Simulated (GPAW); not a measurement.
DyN in GPAW: convergence with convergence criteria

Input of the first run (convergence criteria density=0.001 energy=0.01 eigenstates=0.0001); the others differ in this setting and in those tied to it:

File run.py:

```python
from ase.dft.bandgap import bandgap
from ase.io import read, write
from ase.units import GPa
from gpaw import GPAW, PW

atoms = read('POSCAR')
atoms.set_initial_magnetic_moments([5.0, 0.0])

calc = GPAW(mode=PW(800),
            xc='PBE',
            kpts={'size': (7, 7, 7), 'gamma': True},
            occupations={'name': 'fermi-dirac', 'width': 0.05},
            nbands=26,
            convergence={'density': 0.001, 'energy': 0.01, 'eigenstates': 0.0001},
            maxiter=100,
            txt='gpaw.txt')
atoms.calc = calc
energy = atoms.get_potential_energy()
forces = atoms.get_forces()
stress = atoms.get_stress()
calc.write('gs.gpw')
write('result.traj', atoms)
print(f'Energy: {energy:.6f} eV')
print('Forces (eV/A):')
print(forces.round(4))
print('Stress (GPa):', (stress / GPa).round(3))
print('Moments:', calc.get_magnetic_moments().round(3))
print('Fermi level:', round(calc.get_fermi_level(), 4), 'eV')
print(f'Gap: {bandgap(calc)[0]:.4f} eV, direct: {bandgap(calc, direct=True)[0]:.4f} eV')
```

File POSCAR:

```
DyN
1.0
    0.0000000000      2.4525000000      2.4525000000
    2.4525000000      0.0000000000      2.4525000000
    2.4525000000      2.4525000000      0.0000000000
Dy N
1 1
Direct
    0.0000000000      0.0000000000      0.0000000000
    0.5000000000      0.5000000000      0.5000000000
```

Potentials or basis: GPAW PAW data sets (gpaw-data 1.2.1), pw.

The run is started by

```bash
$ OMP_NUM_THREADS=1 python run.py
```

Hardware: 1 thread of Intel(R) Xeon(R) Platinum 8488C (Sapphire Rapids) (shared host).

**Question.** The values tried are density=0.001 energy=0.01 eigenstates=0.0001, default, density=1e-05 energy=1e-05, density=1e-05 forces=0.0001, density=1e-06 energy=1e-06 eigenstates=1e-10, loosest first. From which on does the pressure stay within 0.1 GPa of the tightest run that finished?

**Answer.** From default on.

```tsv
convergence criteria	energy less the tightest run, at zero smearing (meV/atom)	pressure (GPa)	SCF cycles	CPU time (s)	peak memory (GiB)
density=0.001 energy=0.01 eigenstates=0.0001	0.36	-2.05	9	29	0.21
default	0.00	-2.42	13	41	0.21
density=1e-05 energy=1e-05	0.00	-2.41	15	44	0.21
density=1e-05 forces=0.0001	0.00	-2.41	16	44	0.21
density=1e-06 energy=1e-06 eigenstates=1e-10	0.00	-2.41	17	51	0.21
```

Against the tightest run, the energy stays within 1 meV/atom from density=0.001 energy=0.01 eigenstates=0.0001 on. The tightest run that finished is the yardstick and may itself not be fully converged.

Caveat, for the tightest run too: one-centre terms of the f shell are cut off; the magnetic or orbital state may not be the lowest; spin-orbit coupling is left out, which moves the levels of the heavy elements; without U or exact exchange the f levels are misplaced, which can close gaps and shift moments and volumes. The state reached can hang on the start; a lower one may exist.
